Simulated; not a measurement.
# MgSe (F-43m): convergence with basis error

Aim: find how far basis error must go before the results for MgSe settle, at LDA. This setting moves, with any that are tied to it; all else stays.

Everything below comes from runs of the program. Logs are shortened: lines on timing, memory, paths and dates and some standing lists are left out, and cuts for length are marked.

## 1. The crystal as given

It takes space group F-43m (No. 216, cubic). The conventional cell has a = 5.938 Å, b = 5.938 Å, c = 5.938 Å, α = 90.00°, β = 90.00°, γ = 90.00°. Se (site symmetry -43m) is surrounded by 4 Mg at 2.57 Å. Mg (site symmetry -43m) is surrounded by 4 Se at 2.57 Å.

The cell comes from a database or a generator and needn't be the stable form of this composition.

## 2. With basis error 0.03 eV/atom

Contents of input.yaml:

```yaml
crystal:
  lattice:
    - [0.0, 2.9689276942, 2.9689276942]
    - [2.9689276942, 0.0, 2.9689276942]
    - [2.9689276942, 2.9689276942, 0.0]
  atoms:
    - { symbol: Se, position: [0.75, 0.75, 0.75] }
    - { symbol: Mg, position: [0.0, 0.0, 0.0] }
kpoints:
  mp_grid: { grid: [8, 8, 8] }
scf:
  occupations: { method: fermi_dirac, width: 0.05 }
hamiltonian:
  xc: lda
  pseudopotentials: { kind: all_electron, lapw: { basis_error: 0.03 } }
output:
  forces: true
  stress: true
  eigenvalues: true
```

Potentials or basis: all-electron LAPW, scalar-relativistic.

Launch:

```console
dft run input.yaml --threads 1 --pin off --max-ram 3072MiB --backend cpu --events-out ev --progress --plain --runs-dir out
```

Wall time 5.4 s (1 thread of Intel Xeon Platinum 8259CL at 2.50GHz (Skylake/Cascade Lake), shared host); peak memory 0.23 GiB.

What came out:

```
Free energy            : -71471.6508 eV
Pressure               : -1.4 GPa
Band gap on the k mesh : 2.40 eV, direct
```

## 3. With basis error 0.01 eV/atom

input.yaml: that of step 2 with these lines changed.

```diff
@@ -14,3 +14,3 @@
   xc: lda
-  pseudopotentials: { kind: all_electron, lapw: { basis_error: 0.03 } }
+  pseudopotentials: { kind: all_electron, lapw: { basis_error: 0.01 } }
 output:
```

Potentials or basis: all-electron LAPW, scalar-relativistic.

Launch:

```console
dft run input.yaml --threads 1 --pin off --max-ram 3072MiB --backend cpu --events-out ev --progress --plain --runs-dir out
```

Run time: 5.6 s. Hardware: 1 thread of Intel Xeon Platinum 8259CL at 2.50GHz (Skylake/Cascade Lake), shared host; peak memory 0.25 GiB.

What came out:

| Quantity | Value |
| --- | --- |
| Free energy | -71471.6659 eV |
| Pressure | -1.5 GPa |
| Band gap on the k mesh | 2.40 eV, direct |

## 4. With basis error 0.003 eV/atom

input.yaml: that of step 3 with these lines changed.

```diff
@@ -14,3 +14,3 @@
   xc: lda
-  pseudopotentials: { kind: all_electron, lapw: { basis_error: 0.01 } }
+  pseudopotentials: { kind: all_electron, lapw: { basis_error: 0.003 } }
 output:
```

Launch:

```console
dft run input.yaml --threads 1 --pin off --max-ram 3072MiB --backend cpu --events-out ev --progress --plain --runs-dir out
```

Wall time 8.4 s (1 thread of Intel Xeon Platinum 8259CL at 2.50GHz (Skylake/Cascade Lake), shared host); peak memory 0.26 GiB.

What came out:

* Free energy: -71471.6709 eV
* Pressure: -1.6 GPa
* Band gap on the k mesh: 2.40 eV, direct

## 5. With basis error 0.001 eV/atom

input.yaml: that of step 4 with these lines changed.

```diff
@@ -14,3 +14,3 @@
   xc: lda
-  pseudopotentials: { kind: all_electron, lapw: { basis_error: 0.003 } }
+  pseudopotentials: { kind: all_electron, lapw: { basis_error: 0.001 } }
 output:
```

Launch:

```console
dft run input.yaml --threads 1 --pin off --max-ram 3072MiB --backend cpu --events-out ev --progress --plain --runs-dir out
```

It took 10 s on 1 thread of Intel Xeon Platinum 8259CL at 2.50GHz (Skylake/Cascade Lake), shared host; peak memory 0.28 GiB.

Results:

```
Free energy            : -71471.6722 eV
Pressure               : -1.6 GPa
Band gap on the k mesh : 2.40 eV, direct
```

## 6. With basis error 0.0003 eV/atom

input.yaml: that of step 5 with these lines changed.

```diff
@@ -14,3 +14,3 @@
   xc: lda
-  pseudopotentials: { kind: all_electron, lapw: { basis_error: 0.001 } }
+  pseudopotentials: { kind: all_electron, lapw: { basis_error: 0.0003 } }
 output:
```

Potentials or basis: all-electron LAPW, scalar-relativistic.

Launch:

```console
dft run input.yaml --threads 1 --pin off --max-ram 3072MiB --backend cpu --events-out ev --progress --plain --runs-dir out
```

Run time: 12 s. Hardware: 1 thread of Intel Xeon Platinum 8259CL at 2.50GHz (Skylake/Cascade Lake), shared host; peak memory 0.31 GiB.

The run converged. Its results:

| Property | Result |
| --- | --- |
| Free energy | -71471.6727 eV |
| Pressure | -1.6 GPa |
| Band gap on the k mesh | 2.40 eV, direct |

## 7. With basis error 0.0001 eV/atom

input.yaml: that of step 6 with these lines changed.

```diff
@@ -14,3 +14,3 @@
   xc: lda
-  pseudopotentials: { kind: all_electron, lapw: { basis_error: 0.0003 } }
+  pseudopotentials: { kind: all_electron, lapw: { basis_error: 0.0001 } }
 output:
```

Potentials or basis: all-electron LAPW, scalar-relativistic.

Launch:

```console
dft run input.yaml --threads 1 --pin off --max-ram 3072MiB --backend cpu --events-out ev --progress --plain --runs-dir out
```

Log:

```text
Warning: RAYON_NUM_THREADS=1 ignored (pool sized by the plan → 1); use --threads N
LAPW: plane waves up to 8.853 Å⁻¹, error target 1.0e-4 eV per atom; small_component_spin mean_spin; Mg in spheres of 1.220 Å, 10 of its electrons in bands, Dirac shells []; Se in spheres of 1.351 Å, 24 of its electrons in bands, Dirac shells [] (how accurate: hamiltonian.pseudopotentials.lapw.basis_error, Limitations)
Engine: dft, x86_64-unknown-linux-gnu
Pseudopotentials: kind: all_electron
Pseudopotential: Se, LAPW, valence charge 24, lapw/all_electron/scalar/gaussian/Se, Koelling and Harmon's equation, gaussian nucleus
Pseudopotential: Mg, LAPW, valence charge 10, lapw/all_electron/scalar/gaussian/Mg, Koelling and Harmon's equation, gaussian nucleus
Functional definition: SPW92
  exchange = slater_x
  correlation = pw_c
Crystal: 2 atoms, lattice volume = 52.339 Å³
Basis set: ecut = 298.61613339481926 eV, 609 PW (Γ), exchange–correlation at level 2
Bands: 21, of which v1, the nominal top of the filled ones, is band 17 counted from 1 (16 counted from 0)
Symmetry: 24 space group operations
Space group: F-43m (ITA 216), of the structure as read, at distance tolerance 3.7e-5 Å
k-points: 29 of 512 (time reversal used)
Non-local potential: Se, projectors of the file, none
Non-local potential: Mg, projectors of the file, none
Initial density: superposition of atomic densities (chi_scale 0.1, normalization cell, long waves kept (reshape's long-wave potential 0.00 eV rms))
Initial wavefunctions: plane waves of lowest kinetic energy (no species holds an atomic orbital)
Functional: x = slater, c = lda
iter 1 solved again at ethr=3.12e-3 eV; its pass at ethr=1.00e-1 eV (dr2=1.06e0 eV) is discarded
SCF iter   1: F=—  HF=-71472.067990 eV  |F-HF|=—  |Δ(HF+E_count)|=         —  Δρ=3.16e-2  dr2=1.06e0  ethr=3.12e-3  ⟨swp⟩=2.0  Hψ=3959  notcnv=0
preconditioner: auto → none  [insulator: Δε(μ)=3.082 eV  Ē_g=11.131 eV  σ=0.050 eV  W_gap=1.00  n_scr=14 (ndim 8)  ℏωp=14.5 eV  f_vac=0.099  D(μ)=0.00/eV (n_scr^D=0)  ε∞_Penn≈2.7]
iter 2 solved again at ethr=7.95e-5 eV; its pass at ethr=3.12e-3 eV (dr2=2.70e-2 eV) is discarded
SCF iter   2: F=—  HF=-71471.689203 eV  |F-HF|=—  |Δ(HF+E_count)|=   3.79e-1  Δρ=7.95e-3  dr2=2.70e-2  ethr=7.95e-5  ⟨swp⟩=2.0  Hψ=3173  notcnv=0
SCF iter   3: F=—  HF=-71471.674476 eV  |F-HF|=—  |Δ(HF+E_count)|=         —  Δρ=4.07e-3  dr2=1.07e-2  ethr=7.94e-5  ⟨swp⟩=2.0  Hψ=1752  notcnv=0
the basis was enlarged: its passes take 165.1 KiB over the memory plan, 1 of 1 planned eigensolver slots
SCF iter   4: F=—  HF=-71471.673020 eV  |F-HF|=—  |Δ(HF+E_count)|=   1.46e-3  Δρ=6.91e-4  dr2=1.83e-4  ethr=3.15e-5  ⟨swp⟩=2.0  Hψ=1740  notcnv=0
SCF iter   5: F=—  HF=-71471.672883 eV  |F-HF|=—  |Δ(HF+E_count)|=   1.36e-4  Δρ=6.99e-5  dr2=1.41e-6  ethr=5.39e-7  ⟨swp⟩=2.0  Hψ=1740  notcnv=0
SCF iter   6: F=—  HF=-71471.672884 eV  |F-HF|=—  |Δ(HF+E_count)|=   9.26e-7  Δρ=1.50e-5  dr2=6.89e-8  ethr=4.13e-9  ⟨swp⟩=3.0  Hψ=1797  notcnv=0
SCF iter   7: F=-71471.672884 eV  HF=-71471.672884 eV  |F-HF|=5.82e-11  |Δ(HF+E_count)|=   8.61e-9  Δρ=1.24e-6  dr2=5.12e-10  ethr=2.03e-10  ⟨swp⟩=3.0  Hψ=1801  notcnv=0
SCF 1 converged in 7 iterations: F = -71471.672884 eV  dr2 = 5.12e-10
SCF converged after 7 iterations
Free energy (F): -71471.672884 eV
Harris-Foulkes:  -71471.672884 eV  (|F-HF|=5.82e-11)
Internal energy: -71471.672884 eV  (E = F + TS)
E sigma→0 (E₀):  -71471.672884 eV
Fermi energy:    5.385613 eV
--- Per-component energies (eV) ---
  E_band       = -2020.913600
  E_kinetic    = 73012.188313
  E_xc         = -2734.182950
  E_electrostatic = -141749.678247  (all electrons and nuclei)
  E_smearing   = -0.000000  (= −TS)
  E_closure    = 0.000000  (closes the sum)
  E_atoms      = -71463.280044  (free atoms, spherical and without spin; not in F)
  Σ components = -71471.672884   (vs F -71471.672884, Δ=0.00e0)
  Basis errors (estimates in eV, not in F): energy 4.5e-5 per atom: plane waves 4.0e-5 (2.3e-5 summed), levels above the bands 3.9e-65, relativity 2.0e-9, radial functions 4.3e-6, core shells 1.0e-11; eigenvalues (radial functions only) 1.2e-7; not estimated: angular momenta, meshes, grids; target (lapw.basis_error) 1.0e-4; muffin-tin radii Mg 1.220 Å, Se 1.351 Å
--- Forces (eV/Å), atoms counted from 1 ---
  atom   1  Se     0.00000000    -0.00000000    -0.00000000
  atom   2  Mg    -0.00000000     0.00000000    -0.00000000
  max |Σ_I F_I| component: 3.06e-17 eV/Å
--- Stress (GPa, compression-positive) ---
       -1.574864      -0.000000      -0.000000
       -0.000000      -1.574864       0.000000
       -0.000000       0.000000      -1.574864
  P = ⅓ Tr σ = -1.5749 GPa (-15.749 kbar)
--- Band table (eV; the first three rows and the last of 29) ---
  k-point 0: bands = ["-200.7705", "-140.8077", "-140.8077", "-140.8077", "-69.5254", "-41.5732", "-41.5732", "-41.5732", "-41.5686", "-41.5686", "-36.9439", "-36.9439", "-36.9439", "-7.5697", "4.1223", "4.1223", "4.1223", "6.5239", "11.1372", "11.1372", "11.1372"]
  k-point 1: bands = ["-200.7705", "-140.8077", "-140.8077", "-140.8077", "-69.5254", "-41.5732", "-41.5732", "-41.5732", "-41.5686", "-41.5686", "-36.9442", "-36.9439", "-36.9439", "-7.4962", "3.3128", "4.0610", "4.0610", "7.2952", "10.9560", "11.3119", "11.3119"]
  k-point 2: bands = ["-200.7705", "-140.8077", "-140.8077", "-140.8077", "-69.5254", "-41.5731", "-41.5731", "-41.5730", "-41.5686", "-41.5686", "-36.9448", "-36.9441", "-36.9441", "-7.3075", "2.0938", "3.9240", "3.9240", "8.1064", "11.1483", "11.3970", "11.3970"]
  k-point 28: bands = ["-200.7705", "-140.8077", "-140.8077", "-140.8077", "-69.5253", "-41.5730", "-41.5729", "-41.5728", "-41.5686", "-41.5685", "-36.9455", "-36.9448", "-36.9446", "-6.8178", "1.5960", "2.2044", "2.6935", "9.1921", "11.1432", "11.5053", "11.6933"]
```

It took 20 s on 1 thread of Intel Xeon Platinum 8259CL at 2.50GHz (Skylake/Cascade Lake), shared host; peak memory 0.33 GiB.

Results:

```yaml
Free_energy: -71471.6729 eV
Pressure: -1.6 GPa
Band_gap_on_the_k_mesh: 2.40 eV, direct
```

## 8. Result

```tsv
basis error	energy less the tightest run, at zero smearing (meV/atom)	pressure (GPa)	SCF cycles	CPU time (s)	peak memory (GiB)
0.03 eV/atom	11.03	-1.44	7	5.3	0.23
0.01 eV/atom	3.48	-1.53	7	5.6	0.25
0.003 eV/atom	0.99	-1.56	7	8.4	0.26
0.001 eV/atom	0.32	-1.57	7	10	0.28
0.0003 eV/atom	0.07	-1.57	7	12	0.31
0.0001 eV/atom	0.00	-1.57	7	20	0.33
```

Against the tightest run, the energy stays within 1 meV/atom from 0.003 eV/atom on; the pressure stays within 0.1 GPa from 0.01 eV/atom on. The tightest run that finished is the yardstick and may itself not be fully converged.
